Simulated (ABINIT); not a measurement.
# BeTe (F-43m) in ABINIT: a series of runs

The runs below take BeTe through equation of state, band structure, with PBE, SOGGA, PBE+D2, SCAN, rPW86PBE.

Everything below comes from runs of ABINIT 10.8.3 (patched build). Logs are shortened: lines on timing, memory, paths and dates and some standing lists are left out, and cuts for length are marked. The log counts tension as positive stress, the text compression.

## (1) The structure

The structure is cubic, space group F-43m (No. 216). The conventional cell has a = 5.540 Å, b = 5.540 Å, c = 5.540 Å, α = 90.00°, β = 90.00°, γ = 90.00°. Te (site symmetry -43m) has 4 Be at 2.40 Å as nearest neighbours. Around Be (site symmetry -43m) lie 4 Te at 2.40 Å.

## (2) Equation of state, PBE, spin-orbit coupling, no magnetisation

File run.abi:

```
# Datasets: one volume each
ndtset 7
getwfk -1
scalecart1 3*0.9795861087
scalecart2 3*0.9864848297
scalecart3 3*0.9932883884
scalecart4 3*1.0000000000
scalecart5 3*1.0066227096
scalecart6 3*1.0131594038
scalecart7 3*1.0196128224

# Pseudopotentials
pp_dirpath "./"
pseudos "Te.GGA_PBE-JTH.xml, Be.GGA_PBE-JTH.xml"

# Structure
acell 3*1.0 Angstrom
rprim
     0.0000000000     2.7700000000     2.7700000000
     2.7700000000     0.0000000000     2.7700000000
     2.7700000000     2.7700000000     0.0000000000
ntypat 2
znucl 52 4
natom 2
typat 1 2
xred
     0.7500000000     0.7500000000     0.7500000000
     0.0000000000     0.0000000000     0.0000000000

# Plane-wave basis
ecut 19.0
pawecutdg 38.0

# k points
kptopt 4
ngkpt 8 8 8
nshiftk 1
shiftk 0.0 0.0 0.0

# Exchange and correlation
ixc 11

# Bands and occupations
nband 18
occopt 3
tsmear 0.00183747

# Spin
nspinor 2
nspden 1
pawspnorb 1

# SCF cycle
nstep 100
tolvrs 1.0e-9

# Output
iomode 3
prtwf 1
prtden 0
prteig 0
prtebands 0
```

Potentials or basis: JTH PAW PBE v2.0.

The run is started by

```sh
> abinit run.abi > log 2>&1
```

run.abo:

```text
.Version 10.8.3 of ABINIT
 DATASET    1 : space group F2 3 (#196); Bravais cF (face-center cubic)
================================================================================
 Values of the parameters that define the memory need for DATASET  1.
     intxc =       0    ionmov =       0      iscf =      17    lmnmax =       8
     lnmax =       4     mgfft =      30  mpssoang =       2    mqgrid =    3001
     natom =       2  nloc_mem =       2    nspden =       1   nspinor =       2
    nsppol =       1      nsym =      12    n1xccc =       1    ntypat =       2
    occopt =       3   xclevel =       2
       mpw =        1090          nfft =       27000          nkpt =          52
 PAW method is used; the additional fine FFT grid is defined by:
   mgfftf=        45    nfftf =     91125
================================================================================
================================================================================
[... 71 lines left out ...]
 DATASET    7 : space group F2 3 (#196); Bravais cF (face-center cubic)
================================================================================
 Values of the parameters that define the memory need for DATASET  7.
     intxc =       0    ionmov =       0      iscf =      17    lmnmax =       8
     lnmax =       4     mgfft =      30  mpssoang =       2    mqgrid =    3001
     natom =       2  nloc_mem =       2    nspden =       1   nspinor =       2
    nsppol =       1      nsym =      12    n1xccc =       1    ntypat =       2
    occopt =       3   xclevel =       2
       mpw =        1243          nfft =       27000          nkpt =          52
 PAW method is used; the additional fine FFT grid is defined by:
   mgfftf=        45    nfftf =     91125
================================================================================
================================================================================

--------------------------------------------------------------------------------
------------- Echo of variables that govern the present computation ------------
--------------------------------------------------------------------------------
 -outvars: echo values of preprocessed input variables --------
            acell      1.8897261259E+00  1.8897261259E+00  1.8897261259E+00 Bohr
              amu      1.27600000E+02  9.01218200E+00
             ecut      1.90000000E+01 Hartree
           getwfk          -1
                       outvar_i_n : Printing only first  50 k-points.
              ixc          11
           jdtset        1    2    3    4    5    6    7
                       outvar_i_n : Printing only first  50 k-points.
           kptopt           4
         kptrlatt        8    0    0      0    8    0      0    0    8
          kptrlen1     5.80131222E+01
          kptrlen2     5.84216787E+01
          kptrlen3     5.88245996E+01
          kptrlen4     5.92220752E+01
          kptrlen5     5.96142858E+01
          kptrlen6     6.00014024E+01
          kptrlen7     6.03835872E+01
            natom           2
            nband          18
           ndtset           7
            ngfft          30      30      30
          ngfftdg          45      45      45
             nkpt          52
          nspinor           2
            nstep         100
             nsym          12
           ntypat           2
                       prtocc : prtvol=0, do not print more k-points.
           occopt           3
        pawcpxocc           2
        pawecutdg      3.80000000E+01 Hartree
        pawspnorb           1
         pawxcdev           0
           prtden           0
        prtebands           0
           prteig           0
            rprim1     0.0000000000E+00  2.7134535211E+00  2.7134535211E+00
                       2.7134535211E+00  0.0000000000E+00  2.7134535211E+00
                       2.7134535211E+00  2.7134535211E+00  0.0000000000E+00
            rprim2     0.0000000000E+00  2.7325629783E+00  2.7325629783E+00
                       2.7325629783E+00  0.0000000000E+00  2.7325629783E+00
                       2.7325629783E+00  2.7325629783E+00  0.0000000000E+00
            rprim3     0.0000000000E+00  2.7514088359E+00  2.7514088359E+00
                       2.7514088359E+00  0.0000000000E+00  2.7514088359E+00
                       2.7514088359E+00  2.7514088359E+00  0.0000000000E+00
            rprim4     0.0000000000E+00  2.7700000000E+00  2.7700000000E+00
                       2.7700000000E+00  0.0000000000E+00  2.7700000000E+00
                       2.7700000000E+00  2.7700000000E+00  0.0000000000E+00
            rprim5     0.0000000000E+00  2.7883449056E+00  2.7883449056E+00
                       2.7883449056E+00  0.0000000000E+00  2.7883449056E+00
                       2.7883449056E+00  2.7883449056E+00  0.0000000000E+00
            rprim6     0.0000000000E+00  2.8064515485E+00  2.8064515485E+00
                       2.8064515485E+00  0.0000000000E+00  2.8064515485E+00
                       2.8064515485E+00  2.8064515485E+00  0.0000000000E+00
            rprim7     0.0000000000E+00  2.8243275180E+00  2.8243275180E+00
                       2.8243275180E+00  0.0000000000E+00  2.8243275180E+00
                       2.8243275180E+00  2.8243275180E+00  0.0000000000E+00
          spgroup         196
           tolvrs      1.00000000E-09
           tsmear      1.83747000E-03 Hartree
            typat      1  2
           useylm           1
                       outvars : Printing only first  50 k-points.
           xangst1     4.0701802816E+00  4.0701802816E+00  4.0701802816E+00
                       0.0000000000E+00  0.0000000000E+00  0.0000000000E+00
           xangst2     4.0988444674E+00  4.0988444674E+00  4.0988444674E+00
                       0.0000000000E+00  0.0000000000E+00  0.0000000000E+00
           xangst3     4.1271132538E+00  4.1271132538E+00  4.1271132538E+00
                       0.0000000000E+00  0.0000000000E+00  0.0000000000E+00
           xangst4     4.1550000000E+00  4.1550000000E+00  4.1550000000E+00
                       0.0000000000E+00  0.0000000000E+00  0.0000000000E+00
           xangst5     4.1825173584E+00  4.1825173584E+00  4.1825173584E+00
                       0.0000000000E+00  0.0000000000E+00  0.0000000000E+00
           xangst6     4.2096773228E+00  4.2096773228E+00  4.2096773228E+00
                       0.0000000000E+00  0.0000000000E+00  0.0000000000E+00
           xangst7     4.2364912771E+00  4.2364912771E+00  4.2364912771E+00
                       0.0000000000E+00  0.0000000000E+00  0.0000000000E+00
            xcart1     7.6915260154E+00  7.6915260154E+00  7.6915260154E+00
                       0.0000000000E+00  0.0000000000E+00  0.0000000000E+00
            xcart2     7.7456934761E+00  7.7456934761E+00  7.7456934761E+00
                       0.0000000000E+00  0.0000000000E+00  0.0000000000E+00
            xcart3     7.7991137403E+00  7.7991137403E+00  7.7991137403E+00
                       0.0000000000E+00  0.0000000000E+00  0.0000000000E+00
            xcart4     7.8518120531E+00  7.8518120531E+00  7.8518120531E+00
                       0.0000000000E+00  0.0000000000E+00  0.0000000000E+00
            xcart5     7.9038123242E+00  7.9038123242E+00  7.9038123242E+00
                       0.0000000000E+00  0.0000000000E+00  0.0000000000E+00
            xcart6     7.9551372185E+00  7.9551372185E+00  7.9551372185E+00
                       0.0000000000E+00  0.0000000000E+00  0.0000000000E+00
            xcart7     8.0058082485E+00  8.0058082485E+00  8.0058082485E+00
                       0.0000000000E+00  0.0000000000E+00  0.0000000000E+00
             xred      7.5000000000E-01  7.5000000000E-01  7.5000000000E-01
                       0.0000000000E+00  0.0000000000E+00  0.0000000000E+00
            znucl       52.00000    4.00000

================================================================================

 chkinp: Checking input parameters for consistency, jdtset=   1.

 chkinp: Checking input parameters for consistency, jdtset=   2.
[... 40 lines left out ...]
 getcut: wavevector=  0.0000  0.0000  0.0000  ngfft=  45  45  45
         ecut(hartree)=     38.000   => boxcut(ratio)=   2.18655

--- Pseudopotential description ------------------------------------------------
- pspini: atom type   1  psp file is ./Te.GGA_PBE-JTH.xml
 Pseudopotential format is: paw10
 basis_size (lnmax)=  4 (lmn_size=  8), orbitals=   0   0   1   1
 Spheres core radius: rc_sph= 2.31107438
 Shapefunction is SIN type: shapef(r)=[sin(pi*r/rshp)/(pi*r/rshp)]**2
 Radius for shape functions =  2.10488624
 Compensation charge density is not taken into account in XC energy/potential

- pspini: atom type   2  psp file is ./Be.GGA_PBE-JTH.xml
 Pseudopotential format is: paw10
 basis_size (lnmax)=  4 (lmn_size=  8), orbitals=   0   0   1   1
 Spheres core radius: rc_sph= 1.60727588
 Shapefunction is SIN type: shapef(r)=[sin(pi*r/rshp)/(pi*r/rshp)]**2
 Radius for shape functions =  1.40108027
 Compensation charge density is not taken into account in XC energy/potential

   1.14173192E+03                                ecore*ucvol(ha*bohr**3)
--------------------------------------------------------------------------------

[... 1248 lines left out ...]
-Cartesian components of stress tensor (GPa)         [Pressure=  5.6694E-01 GPa]
- sigma(1 1)= -5.66935727E-01  sigma(3 2)=  0.00000000E+00
- sigma(2 2)= -5.66935727E-01  sigma(3 1)=  0.00000000E+00
- sigma(3 3)= -5.66935727E-01  sigma(2 1)=  0.00000000E+00

== END DATASET(S) ==============================================================
================================================================================

 -outvars: echo values of variables after computation  --------
            acell      1.8897261259E+00  1.8897261259E+00  1.8897261259E+00 Bohr
           etotal1    -2.3114885488E+01
           etotal2    -2.3116577910E+01
           etotal3    -2.3117923003E+01
           etotal4    -2.3118952464E+01
           etotal5    -2.3119688215E+01
           etotal6    -2.3120157868E+01
           etotal7    -2.3120390693E+01
            fcart1    -2.6255959004E-29 -2.6255959004E-29  7.8767877011E-29
                       2.6255959004E-29  2.6255959004E-29 -7.8767877011E-29
            fcart2    -0.0000000000E+00 -0.0000000000E+00 -0.0000000000E+00
                      -0.0000000000E+00 -0.0000000000E+00 -0.0000000000E+00
            fcart3    -8.0918004942E-30 -8.0918004942E-30  2.4275401482E-29
                       8.0918004942E-30  8.0918004942E-30 -2.4275401482E-29
            fcart4    -4.8224948833E-30 -4.8224948833E-30  1.4467484650E-29
                       4.8224948833E-30  4.8224948833E-30 -1.4467484650E-29
            fcart5    -4.7907670245E-30 -4.7907670245E-30  1.4372301073E-29
                       4.7907670245E-30  4.7907670245E-30 -1.4372301073E-29
[... 38 lines left out ...]
                       0.0000000000E+00  0.0000000000E+00  0.0000000000E+00
           xangst1     4.0701802816E+00  4.0701802816E+00  4.0701802816E+00
                       0.0000000000E+00  0.0000000000E+00  0.0000000000E+00
           xangst2     4.0988444674E+00  4.0988444674E+00  4.0988444674E+00
                       0.0000000000E+00  0.0000000000E+00  0.0000000000E+00
           xangst3     4.1271132538E+00  4.1271132538E+00  4.1271132538E+00
                       0.0000000000E+00  0.0000000000E+00  0.0000000000E+00
           xangst4     4.1550000000E+00  4.1550000000E+00  4.1550000000E+00
                       0.0000000000E+00  0.0000000000E+00  0.0000000000E+00
           xangst5     4.1825173584E+00  4.1825173584E+00  4.1825173584E+00
                       0.0000000000E+00  0.0000000000E+00  0.0000000000E+00
           xangst6     4.2096773228E+00  4.2096773228E+00  4.2096773228E+00
                       0.0000000000E+00  0.0000000000E+00  0.0000000000E+00
           xangst7     4.2364912771E+00  4.2364912771E+00  4.2364912771E+00
                       0.0000000000E+00  0.0000000000E+00  0.0000000000E+00
             xred      7.5000000000E-01  7.5000000000E-01  7.5000000000E-01
                       0.0000000000E+00  0.0000000000E+00  0.0000000000E+00
 Calculation completed.
```

It took 9.1 min on 1 thread of Arm Neoverse N1, shared host; peak memory 0.16 GiB.

Results:

```yaml
Equilibrium_volume: "22.76 Å³/atom (rough: see the caveat)"
Bulk_modulus: 58 GPa (rough)
```

Energy against volume, from the lowest point:
| volume (Å³/atom) | energy (meV/atom) |
| --- | --- |
| 19.979 | 74.90 |
| 20.404 | 51.88 |
| 20.829 | 33.57 |
| 21.254 | 19.57 |
| 21.679 | 9.56 |
| 22.104 | 3.17 |
| 22.529 | 0.00 |

Caveat: pressures at fixed basis lie under the slope of the energies; the minimum lies near or beyond the end of the volumes run.

## (3) Band structure, SOGGA, spin-orbit coupling, no magnetisation

File run.abi:

```
ndtset 2

pp_dirpath "./"
pseudos "Te.GGA_PBE-JTH.xml, Be.GGA_PBE-JTH.xml"

acell 3.9173715678 3.9173715678 3.9173715678 Angstrom
rprim
     0.0000000000     0.7071067812     0.7071067812
     0.7071067812     0.0000000000     0.7071067812
     0.7071067812     0.7071067812     0.0000000000
ntypat 2
znucl 52 4
natom 2
typat 1 2
xred
     0.7500000000     0.7500000000     0.7500000000
     0.0000000000     0.0000000000     0.0000000000

ecut 517.016339 eV
pawecutdg 38.0

ixc -150130

occopt 3
tsmear 0.00183747

nspinor 2
nspden 1
pawspnorb 1

nstep 100

iomode 3
prtwf 0
prteig 0
prtebands 0
enunit 1
prtden1 1

kptopt1 4
ngkpt1 8 8 8
nshiftk1 1
shiftk1 0.0 0.0 0.0
nband1 18
tolvrs1 1.0e-9

iscf2 -2
getden2 1
nband2 30
nbdbuf2 8
tolwfr2 1.0e-11
kptopt2 -9
ndivsm2 8
prteig2 1
prtvol2 -3
kptbounds2
     0.0000000000     0.0000000000     0.0000000000
     0.5000000000     0.0000000000     0.5000000000
     0.5000000000     0.2500000000     0.7500000000
     0.3750000000     0.3750000000     0.7500000000
     0.0000000000     0.0000000000     0.0000000000
     0.5000000000     0.5000000000     0.5000000000
     0.6250000000     0.2500000000     0.6250000000
     0.5000000000     0.2500000000     0.7500000000
     0.5000000000     0.5000000000     0.5000000000
     0.3750000000     0.3750000000     0.7500000000
```

Potentials or basis: JTH PAW PBE v2.0.

The run is started by

```sh
> abinit run.abi > log 2>&1
```

Run time: 5.9 min. Hardware: 1 thread of Arm Neoverse N1, shared host; peak memory 0.24 GiB.

Results (log left out):

* Free energy: -625.9475 eV
* Pressure: 1.8 GPa
* Band gap on the k mesh: 1.34 eV, indirect (least direct gap 3.22 eV)
* Band gap along the path: 1.34 eV, indirect (least direct gap 3.22 eV)
* Valence electrons inside the program's atomic spheres: Te 3.23; Be 2.53

Levels at the corners of the path, in eV from the valence-band top:
| point | band 6 | band 7 | band 8 | band 9 | band 10 | band 11 | band 12 | band 13 | band 14 | band 15 |
| --- | --- | --- | --- | --- | --- | --- | --- | --- | --- | --- |
| Γ | -0.93 | 0.00 | 0.00 | 0.00 | 0.00 | 3.22 | 3.22 | 3.32 | 3.32 | 3.32 |
| X | -5.75 | -3.33 | -3.33 | -2.95 | -2.95 | 1.34 | 1.34 | 2.17 | 2.17 | 9.74 |
| W | -4.99 | -4.58 | -4.15 | -3.80 | -3.75 | 4.84 | 4.87 | 5.23 | 5.23 | 5.47 |
| K | -5.26 | -4.67 | -4.41 | -2.70 | -2.68 | 2.16 | 2.19 | 4.95 | 5.04 | 7.87 |
| Γ | -0.93 | 0.00 | 0.00 | 0.00 | 0.00 | 3.22 | 3.22 | 3.32 | 3.32 | 3.32 |
| L | -6.25 | -1.76 | -1.76 | -1.26 | -1.26 | 2.85 | 2.85 | 4.18 | 4.18 | 4.29 |
| U | -5.26 | -4.67 | -4.41 | -2.70 | -2.68 | 2.16 | 2.19 | 4.95 | 5.04 | 7.87 |
| W | -4.99 | -4.58 | -4.15 | -3.80 | -3.75 | 4.84 | 4.87 | 5.23 | 5.23 | 5.47 |
| L | -6.25 | -1.76 | -1.76 | -1.26 | -1.26 | 2.85 | 2.85 | 4.18 | 4.18 | 4.29 |
| K | -5.26 | -4.67 | -4.41 | -2.70 | -2.68 | 2.16 | 2.19 | 4.95 | 5.04 | 7.87 |

Caveat: the PAW data sets were made with another functional, which shifts forces and pressure a little.

## (4) Equation of state, PBE+D2

File run.abi:

```
ndtset 7
getwfk -1
scalecart1 3*0.9795861087
scalecart2 3*0.9864848297
scalecart3 3*0.9932883884
scalecart4 3*1.0000000000
scalecart5 3*1.0066227096
scalecart6 3*1.0131594038
scalecart7 3*1.0196128224

pp_dirpath "./"
pseudos "Te.GGA_PBE-JTH.xml, Be.GGA_PBE-JTH.xml"

acell 7.4027593915 7.4027593915 7.4027593915
rprim
     0.0000000000     0.7071067812     0.7071067812
     0.7071067812     0.0000000000     0.7071067812
     0.7071067812     0.7071067812     0.0000000000
ntypat 2
znucl 52 4
natom 2
typat 1 2
xred
     0.7500000000     0.7500000000     0.7500000000
     0.0000000000     0.0000000000     0.0000000000

ecut 19.0
pawecutdg 38.0

kptopt 1
ngkpt 8 8 8
nshiftk 1
shiftk 0.0 0.0 0.0

ixc 11
vdw_xc 5

nband 9
occopt 3
tsmear 0.00183747

nstep 100
tolvrs 1.0e-9

iomode 3
prtwf 1
prtden 0
prteig 0
prtebands 0
enunit 2
```

The run is started by

```sh
> abinit run.abi > log 2>&1
```

Wall time 84 s (1 thread of Arm Neoverse N1, shared host); peak memory 0.13 GiB.

The run converged. Its results:

* Equilibrium volume: 22.20 Å³/atom
* Bulk modulus: 68 GPa
* Pressure derivative of the bulk modulus: 3.6 (rough: it moves with the points fitted)

Energy against volume, from the lowest point:
| volume (Å³/atom) | energy (meV/atom) |
| --- | --- |
| 19.979 | 55.41 |
| 20.404 | 35.05 |
| 20.829 | 19.72 |
| 21.254 | 8.99 |
| 21.679 | 2.55 |
| 22.104 | 0.00 |
| 22.529 | 0.91 |

Caveat: pressures at fixed basis lie under the slope of the energies. The run has no spin-orbit coupling, so splittings on Te are missing.

(Continued in part 2 of 2.)
